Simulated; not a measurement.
**MgTe: response to strain**

MgTe is deformed so: zz strain of +3 %. What stress and forces result, by LAPW, PAW and all-electron datasets made for the crystal?

Method: DFT PBE, scalar-relativistic.

**1. The starting structure**

The structure is hexagonal, space group P6_3mc (No. 186). The conventional cell has a = 4.540 Å, b = 4.540 Å, c = 7.395 Å, α = 90.00°, β = 90.00°, γ = 120.00°. Mg (site symmetry 3m) has 4 Te at 2.74 to 2.79 Å as nearest neighbours. Te (site symmetry 3m) is surrounded by 4 Mg at 2.74 to 2.79 Å.

Structure file:

```xyz
4
Lattice="4.5400 0.0000 0.0000 -2.2700 3.9318 0.0000 0.0000 0.0000 7.3950" Properties=species:S:1:pos:R:3 pbc="T T T"
Mg    0.0000    2.6212    0.0000
Mg    2.2700    1.3106    3.6975
Te    0.0000    2.6212    2.7362
Te    2.2700    1.3106    6.4337
```

Atoms are numbered in the order of the input: Mg1, Mg2, Te3, Te4.

**2. After the deformation**

Space group P6_3mc before, P6_3mc after.

**3. All-electron LAPW**

The input, input.yaml:

```yaml
crystal:
  lattice:
    - [4.5400020208, 0.0, 0.0]
    - [-2.2700010104, 3.9317570832, 0.0]
    - [0.0, 0.0, 7.61685]
  atoms:
    - { symbol: Mg, position: [0.3333333333, 0.6666666667, 0.0] }
    - { symbol: Mg, position: [0.6666666667, 0.3333333333, 0.5] }
    - { symbol: Te, position: [0.3333333333, 0.6666666667, 0.37] }
    - { symbol: Te, position: [0.6666666667, 0.3333333333, 0.87] }
kpoints:
  mp_grid: { grid: [9, 9, 5] }
  band_path:
    path:
      - [0.0, 0.0, 0.0]
      - [0.5, 0.0, 0.0]
      - [0.3333333333, 0.3333333333, 0.0]
      - [0.0, 0.0, 0.0]
      - [0.0, 0.0, 0.5]
      - [0.5, 0.0, 0.5]
      - [0.3333333333, 0.3333333333, 0.5]
      - [0.0, 0.0, 0.5]
      - [0.5, 0.0, 0.5]
    npoints: 5
scf:
  occupations: { method: fermi_dirac, width: 0.03 }
hamiltonian:
  xc: pbe
  pseudopotentials: { kind: all_electron, lapw: { basis_error: 0.0005 } }
output:
  forces: true
  stress: true
  eigenvalues: true
```

Started as:

```sh
dft run input.yaml --threads 1 --pin off --max-ram 6144MiB --backend cpu --events-out ev --progress --plain --runs-dir out
```

Log:

```text
LAPW: plane waves up to 7.535 Å⁻¹, error target 5.0e-4 eV per atom; small_component_spin mean_spin; Mg in spheres of 1.283 Å, 10 of its electrons in bands, Dirac shells []; Te in spheres of 1.519 Å, 24 of its electrons in bands, Dirac shells []
Engine: dft
Pseudopotentials: kind: all_electron
Pseudopotential: Mg, LAPW, valence charge 10, Koelling and Harmon's equation, gaussian nucleus
Pseudopotential: Te, LAPW, valence charge 24, Koelling and Harmon's equation, gaussian nucleus
Functional definition: PBE
  parameter kappa = 0.804
  parameter beta = 0.06672455060314922
  exchange = pbe_x(kappa = kappa, mu = beta*pi^2/3)
  correlation = pbe_c(beta = beta)
Crystal: 4 atoms, lattice volume = 135.962 Å³
Basis set: ecut = 216.32665866737725 eV, 1003 PW (Γ), exchange–correlation at level 2
Bands: 41, of which v1, the nominal top of the filled ones, is band 34 counted from 1 (33 counted from 0)
Symmetry: 12 space group operations
Space group: P63mc (ITA 186), of the structure as read, at distance tolerance 5.1e-5 Å
k-points: 36 of 405 (time reversal used)
Non-local potential: Mg, projectors of the file, none
Non-local potential: Te, projectors of the file, none
Initial density: superposition of atomic densities (chi_scale 0.1, normalization cell, long waves kept (reshape's long-wave potential 0.00 eV rms))
Initial wavefunctions: plane waves of lowest kinetic energy (no species holds an atomic orbital)
Functional: x = pbe(κ = 0.804, μ = 0.2195149727645171), c = pbe(β = 0.06672455060314922)
iter 1 solved again at ethr=2.06e-3 eV; its pass at ethr=1.00e-1 eV (dr2=1.40e0 eV) is discarded
SCF iter   1: F=—  HF=-380675.391895 eV  |F-HF|=—  |Δ(HF+E_count)|=         —  Δρ=2.17e-2  dr2=1.40e0  ethr=2.06e-3  ⟨swp⟩=2.0  Hψ=9705  notcnv=0
preconditioner: auto → Resta (q_TF=auto, 2.431 Å⁻¹)  ε∞=2.9  [insulator: Δε(μ)=2.662 eV  Ē_g=9.128 eV  σ=0.030 eV  W_gap=1.00  n_scr=34 (ndim 8)  ℏωp=12.7 eV  f_vac=0.111  D(μ)=0.00/eV (n_scr^D=0)  ε∞_Penn≈2.9]
SCF iter   2: F=—  HF=-380675.057839 eV  |F-HF|=—  |Δ(HF+E_count)|=   3.34e-1  Δρ=1.18e-2  dr2=3.96e-1  ethr=2.06e-3  ⟨swp⟩=2.0  Hψ=4500  notcnv=0
iter 3 solved again at ethr=5.56e-5 eV; its pass at ethr=5.83e-4 eV (dr2=3.78e-2 eV) is discarded
SCF iter   3: F=—  HF=-380675.012871 eV  |F-HF|=—  |Δ(HF+E_count)|=   4.50e-2  Δρ=3.59e-3  dr2=3.79e-2  ethr=5.56e-5  ⟨swp⟩=2.0  Hψ=7542  notcnv=0  defer=1
SCF iter   4: F=—  HF=-380675.022664 eV  |F-HF|=—  |Δ(HF+E_count)|=         —  Δρ=6.85e-4  dr2=7.74e-4  ethr=5.56e-5  ⟨swp⟩=2.0  Hψ=4501  notcnv=0
the basis was enlarged: its passes take 613.7 KiB over the memory plan, 1 of 1 planned eigensolver slots
SCF iter   5: F=—  HF=-380675.021467 eV  |F-HF|=—  |Δ(HF+E_count)|=   1.20e-3  Δρ=2.68e-4  dr2=1.99e-4  ethr=1.14e-6  ⟨swp⟩=3.0  Hψ=4541  notcnv=0
SCF iter   6: F=—  HF=-380675.021849 eV  |F-HF|=—  |Δ(HF+E_count)|=   3.81e-4  Δρ=1.01e-4  dr2=2.98e-5  ethr=2.92e-7  ⟨swp⟩=3.0  Hψ=4513  notcnv=0
SCF iter   7: F=—  HF=-380675.021928 eV  |F-HF|=—  |Δ(HF+E_count)|=   7.92e-5  Δρ=2.97e-5  dr2=2.54e-6  ethr=4.39e-8  ⟨swp⟩=3.0  Hψ=4539  notcnv=0
SCF iter   8: F=—  HF=-380675.021936 eV  |F-HF|=—  |Δ(HF+E_count)|=   7.69e-6  Δρ=7.52e-6  dr2=1.13e-7  ethr=3.74e-9  ⟨swp⟩=3.0  Hψ=4536  notcnv=0
SCF iter   9: F=-380675.021936 eV  HF=-380675.021936 eV  |F-HF|=2.42e-8  |Δ(HF+E_count)|=   4.04e-7  Δρ=1.98e-6  dr2=7.96e-9  ethr=1.66e-10  ⟨swp⟩=3.0  Hψ=4532  notcnv=0
SCF 1 converged in 9 iterations: F = -380675.021936 eV  dr2 = 7.96e-9
NSCF: frozen V_eff on 41 k-points
SCF converged after 9 iterations
Free energy (F): -380675.021936 eV
Harris-Foulkes:  -380675.021936 eV  (|F-HF|=2.42e-8)
Internal energy: -380675.021936 eV  (E = F + TS)
E sigma→0 (E₀):  -380675.021936 eV
Fermi energy:    6.427562 eV
--- Per-component energies (eV) ---
  E_band       = -3132.876141
  E_kinetic    = 401431.796605
  E_xc         = -10479.119454
  E_electrostatic = -771627.699087  (all electrons and nuclei)
  E_smearing   = -0.000000  (= −TS)
  E_closure    = 0.000000  (closes the sum)
  E_atoms      = -380662.250435  (free atoms, spherical and without spin; not in F)
  Σ components = -380675.021936   (vs F -380675.021936, Δ=0.00e0)
  Basis errors (estimates in eV, not in F): energy 2.3e-4 per atom: plane waves 2.1e-4 (1.2e-4 summed), levels above the bands 1.4e-76, relativity 8.3e-9, radial functions 2.0e-5, core shells 3.1e-10; eigenvalues (radial functions only) 4.4e-7; not estimated: angular momenta, meshes, grids; target (lapw.basis_error) 5.0e-4; muffin-tin radii Mg 1.283 Å, Te 1.519 Å
--- Forces (eV/Å), atoms counted from 1 ---
  atom   1  Mg     0.00000000    -0.00000000    -0.01985972
  atom   2  Mg     0.00000000     0.00000000    -0.01985972
  atom   3  Te     0.00000000     0.00000000     0.01983849
  atom   4  Te    -0.00000000    -0.00000000     0.01983849
  max |Σ_I F_I| component: 4.25e-5 eV/Å
--- Stress (GPa, compression-positive) ---
        0.798451       0.000000       0.000000
        0.000000       0.798451       0.000000
        0.000000       0.000000      -0.135099
  P = ⅓ Tr σ = 0.4873 GPa (4.873 kbar)
--- Band table (eV; the first three rows and the last of 36) ---
  k-point 0: bands = ["-152.5288", "-152.5288", "-102.5717", "-102.5717", "-102.5651", "-102.5651", "-102.5651", "-102.5651", "-69.9460", "-69.9460", "-36.7025", "-36.7025", "-36.7025", "-36.7025", "-36.7011", "-36.7010", "-29.9128", "-29.9126", "-29.9086", "-29.9086", "-29.9084", "-29.9084", "-29.9002", "-29.9002", "-29.9001", "-29.9001", "-5.0093", "-4.4624", "1.9230", "4.8056", "4.8056", "5.0468", "5.2330", "5.2330", "7.5775", "8.3350", "10.5748", "10.5748", "10.6326", "11.4929", "11.4929"]
  k-point 1: bands = ["-152.5288", "-152.5288", "-102.5717", "-102.5717", "-102.5651", "-102.5651", "-102.5651", "-102.5651", "-69.9460", "-69.9460", "-36.7025", "-36.7025", "-36.7025", "-36.7025", "-36.7011", "-36.7010", "-29.9128", "-29.9126", "-29.9086", "-29.9086", "-29.9084", "-29.9084", "-29.9002", "-29.9002", "-29.9001", "-29.9001", "-4.9640", "-4.5232", "2.1317", "4.5102", "4.8428", "4.8428", "5.1882", "5.1882", "8.1004", "8.4208", "10.4874", "10.5966", "10.5966", "11.3119", "11.3119"]
  k-point 2: bands = ["-152.5288", "-152.5288", "-102.5717", "-102.5717", "-102.5651", "-102.5651", "-102.5651", "-102.5651", "-69.9460", "-69.9460", "-36.7025", "-36.7025", "-36.7025", "-36.7025", "-36.7010", "-36.7010", "-29.9127", "-29.9126", "-29.9085", "-29.9085", "-29.9085", "-29.9085", "-29.9002", "-29.9002", "-29.9001", "-29.9001", "-4.8395", "-4.6721", "2.7149", "3.5665", "4.9436", "4.9436", "5.0752", "5.0752", "8.6328", "8.7024", "10.6109", "10.7161", "10.7161", "10.9766", "10.9766"]
  k-point 35: bands = ["-152.5288", "-152.5288", "-102.5717", "-102.5717", "-102.5651", "-102.5651", "-102.5651", "-102.5651", "-69.9460", "-69.9460", "-36.7026", "-36.7026", "-36.7026", "-36.7026", "-36.7010", "-36.7010", "-29.9123", "-29.9123", "-29.9087", "-29.9087", "-29.9085", "-29.9085", "-29.9000", "-29.8999", "-29.8999", "-29.8999", "-4.2684", "-4.2684", "2.3253", "2.3253", "3.1581", "3.4273", "4.4148", "4.4148", "9.0804", "9.0804", "9.7127", "10.6805", "11.8931", "11.8931", "12.6581"]
```

It took 81 s on 1 thread of Arm Neoverse V2, shared host; peak memory 0.47 GiB.

This run gives: pressure 0.49 GPa; gap 2.34 eV, direct at Γ; largest force 0.020 eV/Å.

**4. PAW on the default files**

The input, input.yaml:

```yaml
crystal:
  lattice:
    - [4.5400020208, 0.0, 0.0]
    - [-2.2700010104, 3.9317570832, 0.0]
    - [0.0, 0.0, 7.61685]
  atoms:
    - { symbol: Mg, position: [0.3333333333, 0.6666666667, 0.0] }
    - { symbol: Mg, position: [0.6666666667, 0.3333333333, 0.5] }
    - { symbol: Te, position: [0.3333333333, 0.6666666667, 0.37] }
    - { symbol: Te, position: [0.6666666667, 0.3333333333, 0.87] }
kpoints:
  mp_grid: { grid: [9, 9, 5] }
scf:
  occupations: { method: fermi_dirac, width: 0.03 }
hamiltonian:
  xc: pbe
  pseudopotentials: { kind: paw }
output:
  forces: true
  stress: true
  eigenvalues: true
  efg: { contact_densities: true }
```

Started as:

```sh
dft run input.yaml --threads 1 --pin off --max-ram 6144MiB --backend cpu --events-out ev --progress --plain --runs-dir out
```

Log:

```text
Te: output.efg is read without spin–orbit coupling, which moves field gradients at and beside such atoms by some per cent and up to a factor of two; PAW files take it under magnetization.noncollinear and magnetization.spin_orbit
[... 1 set-up line as earlier in the session ...]
Pseudopotentials: kind: paw
Pseudopotential: Mg, paw, valence charge 10, recommended cutoff 420 eV (normal)
Pseudopotential: Te, paw, valence charge 16, recommended cutoff 420 eV (normal)
[... 5 set-up lines as earlier in the session ...]
Crystal: 4 atoms, lattice volume = 135.962 Å³
Basis set: ecut = 420 eV, 2647 PW (Γ), exchange–correlation on 64×64×108 points (8 copies of the dense FFT grid, shifted against one another)
Bands: 32, of which v1, the nominal top of the filled ones, is band 26 counted from 1 (25 counted from 0)
[... 2 set-up lines as earlier in the session ...]
k-points: 36 of 405 (time reversal used)
Non-local potential: Mg, projectors of the file, l = 0: 3, l = 1: 2, l = 2: 1
Non-local potential: Te, projectors of the file, l = 0: 2, l = 1: 2, l = 2: 2, l = 3: 2
PAW form: soft (Blöchl's): semilocal exchange-correlation on the pseudo side does not see the compensation charge
PAW one-centre angular grid: Mg, 110 points (default); XC on 64 Gauss nodes
PAW one-centre angular grid: Te, 590 points (default); XC on 64 Gauss nodes
Initial density: superposition of atomic densities (neutral atoms: chi_scale 0, normalization atom), corrected by the library's trained network
Initial wavefunctions: pseudopotential atomic-orbital guess
[... 1 set-up line as earlier in the session ...]
SCF iter   1: F=—  HF=-17811.042250 eV  |F-HF|=—  |Δ(HF+E_count)|=         —  Δρ=8.67e-4  dr2=2.03e-3  ethr=1.77e-3  ⟨swp⟩=8.4  Hψ=5543  notcnv=0
preconditioner: auto → Resta (q_TF=auto, 2.324 Å⁻¹)  ε∞=3.2  [insulator: Δε(μ)=2.336 eV  Ē_g=8.523 eV  σ=0.030 eV  W_gap=1.00  n_scr=34 (ndim 8)  ℏωp=12.7 eV  f_vac=0.112  D(μ)=0.00/eV (n_scr^D=0)  ε∞_Penn≈3.2]
SCF iter   2: F=—  HF=-17811.039753 eV  |F-HF|=—  |Δ(HF+E_count)|=   2.50e-3  Δρ=5.49e-4  dr2=9.12e-4  ethr=3.91e-6  ⟨swp⟩=2.7  Hψ=2356  notcnv=0  defer=24
SCF iter   3: F=—  HF=-17811.039678 eV  |F-HF|=—  |Δ(HF+E_count)|=   7.51e-5  Δρ=2.68e-4  dr2=9.73e-5  ethr=1.75e-6  ⟨swp⟩=2.9  Hψ=1945  notcnv=0  defer=7
automatic band count: iteration 3 solves 31 bands in place of 32: the levels show a gap, and the empty bands left out lie too high to hold charge; the band table lists the bands solved (type scf.n_extra_bands for more)
SCF iter   4: F=—  HF=-17811.039617 eV  |F-HF|=—  |Δ(HF+E_count)|=   6.13e-5  Δρ=1.13e-4  dr2=2.12e-5  ethr=1.87e-7  ⟨swp⟩=2.0  Hψ=1956  notcnv=0  defer=7
SCF iter   5: F=—  HF=-17811.039613 eV  |F-HF|=—  |Δ(HF+E_count)|=   3.32e-6  Δρ=1.93e-5  dr2=9.20e-7  ethr=4.07e-8  ⟨swp⟩=2.0  Hψ=1960  notcnv=0  defer=7
SCF iter   6: F=-17811.039614 eV  HF=-17811.039614 eV  |F-HF|=5.40e-8  |Δ(HF+E_count)|=   9.08e-7  Δρ=4.60e-6  dr2=4.01e-8  ethr=1.92e-10  ⟨swp⟩=6.2  Hψ=5411  notcnv=0
SCF 1 converged in 6 iterations: F = -17811.039614 eV  dr2 = 4.01e-8
SCF converged after 6 iterations
Free energy (F): -17811.039614 eV
Harris-Foulkes:  -17811.039614 eV  (|F-HF|=5.40e-8)
Internal energy: -17811.039614 eV  (E = F + TS)
E sigma→0 (E₀):  -17811.039614 eV
Fermi energy:    5.513549 eV
--- Per-component energies (eV) ---
  E_band       = -1339.595472
  E_kinetic    = 512.460391
  E_local      = -6645.038443  (includes V_loc(G=0)·N_el)
  E_nonlocal   = -428.247219
  E_hartree    = 3161.952272
  E_xc         = -306.338101
  E_vxc        = -282.832855  (∫ρ·V_xc dr)
  E_paw        = -9911.633403  (= ΣΔE_a)
  E_vpaw       = -819.846317  (= ΣTr[D̂ρ^β])
  E_aug_tail   = -0.000346  (compensation charges beyond the density's cutoff)
  E_ewald      = -4194.194766
  E_smearing   = -0.000000  (= −TS)
  E_closure    = -0.000000  (closes the sum)
  Σ components = -17811.039614   (vs F -17811.039614, Δ=0.00e0)
--- Forces (eV/Å), atoms counted from 1 ---
  atom   1  Mg     0.00000000    -0.00000000    -0.01995430
  atom   2  Mg     0.00000000     0.00000000    -0.01995430
  atom   3  Te    -0.00000000     0.00000000     0.01988160
  atom   4  Te     0.00000000    -0.00000000     0.01988160
  max |Σ_I F_I| component: 1.45e-4 eV/Å
--- Stress (GPa, compression-positive) ---
        0.796369       0.000000       0.000000
       -0.000000       0.796369      -0.000000
        0.000000      -0.000000      -0.138633
  P = ⅓ Tr σ = 0.4847 GPa (4.847 kbar)
--- PAW observables at the nuclei: V_zz in 10²¹ V/m², potentials from the cell's mean, atoms counted from 1 ---
  atom   1  Mg V_zz =    +0.006031   η = 0.0000   by run symmetry: allowed
            electrostatic potential = -1099.154580 V   contact ρ = 7798.737983 e/Å³
  atom   2  Mg V_zz =    +0.006031   η = 0.0000   by run symmetry: allowed
            electrostatic potential = -1099.154580 V   contact ρ = 7798.737983 e/Å³
  atom   3  Te V_zz =    +2.688993   η = 0.0000   by run symmetry: allowed
            electrostatic potential = -8643.767489 V   contact ρ = 1468699.660915 e/Å³
  atom   4  Te V_zz =    +2.688993   η = 0.0000   by run symmetry: allowed
            electrostatic potential = -8643.767489 V   contact ρ = 1468699.660915 e/Å³
--- Band table (eV; the first three rows and the last of 36) ---
  k-point 0: bands = ["-70.8625", "-70.8625", "-37.6174", "-37.6174", "-37.6174", "-37.6174", "-37.6159", "-37.6158", "-30.8307", "-30.8305", "-30.8261", "-30.8261", "-30.8259", "-30.8259", "-30.8174", "-30.8174", "-30.8173", "-30.8173", "-5.9255", "-5.3782", "1.0077", "3.8898", "3.8898", "4.1304", "4.3168", "4.3168", "6.6656", "7.4222", "9.6615", "9.6615", "9.7193"]
  k-point 1: bands = ["-70.8625", "-70.8625", "-37.6174", "-37.6174", "-37.6174", "-37.6174", "-37.6159", "-37.6158", "-30.8307", "-30.8305", "-30.8260", "-30.8260", "-30.8259", "-30.8259", "-30.8174", "-30.8174", "-30.8173", "-30.8173", "-5.8802", "-5.4390", "1.2164", "3.5944", "3.9270", "3.9270", "4.2721", "4.2721", "7.1879", "7.5080", "9.5736", "9.6832", "9.6832"]
  k-point 2: bands = ["-70.8625", "-70.8625", "-37.6174", "-37.6174", "-37.6174", "-37.6174", "-37.6158", "-37.6158", "-30.8306", "-30.8306", "-30.8260", "-30.8260", "-30.8259", "-30.8259", "-30.8174", "-30.8174", "-30.8173", "-30.8173", "-5.7556", "-5.5881", "1.7996", "2.6512", "4.0277", "4.0277", "4.1592", "4.1592", "7.7201", "7.7898", "9.6960", "9.8024", "9.8024"]
  k-point 35: bands = ["-70.8625", "-70.8625", "-37.6175", "-37.6175", "-37.6175", "-37.6175", "-37.6158", "-37.6158", "-30.8302", "-30.8302", "-30.8262", "-30.8262", "-30.8260", "-30.8259", "-30.8172", "-30.8171", "-30.8171", "-30.8171", "-5.1840", "-5.1840", "1.4105", "1.4105", "2.2425", "2.5117", "3.4990", "3.4990", "8.1665", "8.1665", "8.7972", "9.7642", "10.9785"]
```

Run time: 13 s. Hardware: 1 thread of Arm Neoverse V2, shared host; peak memory 0.41 GiB.

In short: pressure 0.48 GPa; gap on the k mesh 2.35 eV (an odd mesh misses the zone boundary); largest force 0.020 eV/Å; Vzz Mg1 0.01 (η = 0.00), Te3 2.69 (η = 0.00) (10²¹ V/m²).

[end of part 1 of 2]
